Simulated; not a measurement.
CuO (Tenorite):

```xyz
4
Lattice="2.3418 -1.7113 0.0000 2.3418 1.7113 0.0000 -0.8500 0.0000 5.0579" Properties=species:S:1:pos:R:3 pbc="T T T"
Cu    0.7459   -0.8557    2.5289
Cu    1.1709    0.8557    0.0000
O     1.7043    0.2793    3.7934
O     2.1293   -0.2793    1.2645
```

Base run:

| Quantity | Value |
| --- | --- |
| Program | unnamed code |
| Functional | PBEsol |
| Potentials or basis | all-electron LAPW, non-relativistic |
| Cutoff | 406 eV |
| Density cutoff | 1625 eV |
| Basis error allowed | 0.002 eV/atom |
| k mesh | 10 × 10 × 5 |
| Occupations | fermi-dirac, width 0.05 eV |
| Spin | no spin polarisation |

Its results: pressure -0.5 GPa; largest force 0.239 eV/Å.

Task: After a change of settings the same cell gave: pressure -2.7 GPa; largest force 0.358 eV/Å. Which change was it?
A. potentials or basis from all-electron LAPW, non-relativistic to all-electron LAPW, scalar-relativistic; hubbard terms from none to Cu d U = 4 eV
B. functional from PBEsol to LDA; potentials or basis from all-electron LAPW, non-relativistic to all-electron LAPW, scalar-relativistic
C. potentials or basis from all-electron LAPW, non-relativistic to all-electron PAW datasets made for the crystal
D. functional from PBEsol to PBE; potentials or basis from all-electron LAPW, non-relativistic to all-electron LAPW, scalar-relativistic

Result: C.

Caveats: the run has no spin polarisation.

Not every run made on this cell is shown here.

Timing: 11 timed runs behind this (inputs of 4 atoms) took 22 to 46 s of wall time each (median 30 s), on 2 threads of various AMD EPYC, Arm Neoverse and Intel Xeon processors. For example: PBE band structure, 39 s; LDA band structure, 39 s; PBEsol band structure (2 runs), 42 to 43 s each; PBEsol single point, 46 s. The times give a sense of scale, and aren't a controlled comparison. The hosts were shared with other jobs. The program was a development build.
